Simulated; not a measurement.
**CaCd: how the free axis answers a strain**

CaCd, Pm-3m, a = 3.816 Å. The structure is a Materials Project entry; whether it is the stable form wasn't checked. The program: r2SCAN, PAW, 500 eV, Γ-centred 12×12×12 mesh on 2 atoms, Gaussian smearing 0.10 eV; no spin polarisation. Series: uniaxial strain along c, with a, b and atoms relaxed; x is the strain in per cent. y is the change of a in per cent of 3.816 Å.

| x (%) | y (%) |
| --- | --- |
| -6.0 | 2.03 |
| -4.0 | 1.41 |
| -2.0 | 0.77 |
| 0.0 | 0.00 |
| 2.0 | -0.71 |
| 4.0 | -1.42 |
| 6.0 | ? |

**Question.** Fit y = c1 x + c2 x² to the other rows, say what c1 measures, and predict the missing y.

**Answer.** Least squares on the rows shown. y = −0.3529 x − 0.001666 x². So −c1 = 0.353 is Poisson's ratio for this pair of axes. With a term in x³ added, the coefficient of x becomes -0.3704, 5 % more, which shows how far this figure hangs on the form. At x = 6.0 the fit asked for gives -2.18 %. The run gave -2.10 %, so the fit is 0.08 % too low, 1.9 % of the span of the series, against an rms of 0.04 % on the fitted rows. The row lies outside the fitted range. With a term in x³ added, a fit to the same known rows predicts -2.00 %, which misses by about as much or more on the other side: the known rows don't fix the higher terms.

Wall-clock times with 2 atoms in the input, where recorded: r2SCAN single point, 13 s; r2SCAN cell relaxation (6 runs), 94 s to 1.8 min each. They ran on one thread (processor not recorded). This isn't a like-for-like benchmark. The program was a development build.
